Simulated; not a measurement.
Runs of the program on MoS2. The cell holds a slab with vacuum, 6 atoms: a = 3.185 Å, b = 3.185 Å, c = 21.671 Å, α = 90.00°, β = 90.00°, γ = 120.00°.

```csv
task,level,cell,points for each segment of the path,gap on the mesh (eV),relaxed volume (Å³/atom)
relaxation of cell and atoms,LDA,relaxed,-,1.23,30.04
relaxation of cell and atoms,BLYP+D3(BJ),relaxed,-,0.71,17.27
band structure,LDA,as given,14,1.36,-
relaxation of cell and atoms,BLYP+D4,relaxed,-,(a),(b)
```

Alike in all rows: potentials or basis built-in PAW; no spin polarisation; k mesh 10 × 10 × 2; cutoff (eV) 420; smearing fermi-dirac 0.05 eV.

Q: Fill in the values left out.

A: (a) 1.14; (b) 31.20.

Caveats: the PAW data sets come from PBE, with cores solved anew for the run's functional, which leaves a small shift of forces and pressure; the plane-wave basis is chosen anew once the cell has moved, so the energies of steps on either side of that aren't comparable (some runs); the volume moved by over 15 % (some runs); the k mesh misses the band edges, so the gap on the mesh is wider than the one along the path (some runs).

A k mesh can miss the band edges, and the runs leave out spin-orbit coupling on Mo.

Runs at the PBE level aren't shown here.

Wall time of the runs with 6 atoms in the input: LDA band structure, 34 s; LDA cell relaxation, 54 s; BLYP+D4 cell relaxation, 64 s; BLYP+D3(BJ) cell relaxation, 5 min. They ran on 2 threads of Intel Xeon at 2.5 GHz (Skylake/Cascade Lake). Each time covers all that its run computed. The hosts were shared, so the times are rough. The program was a development build.
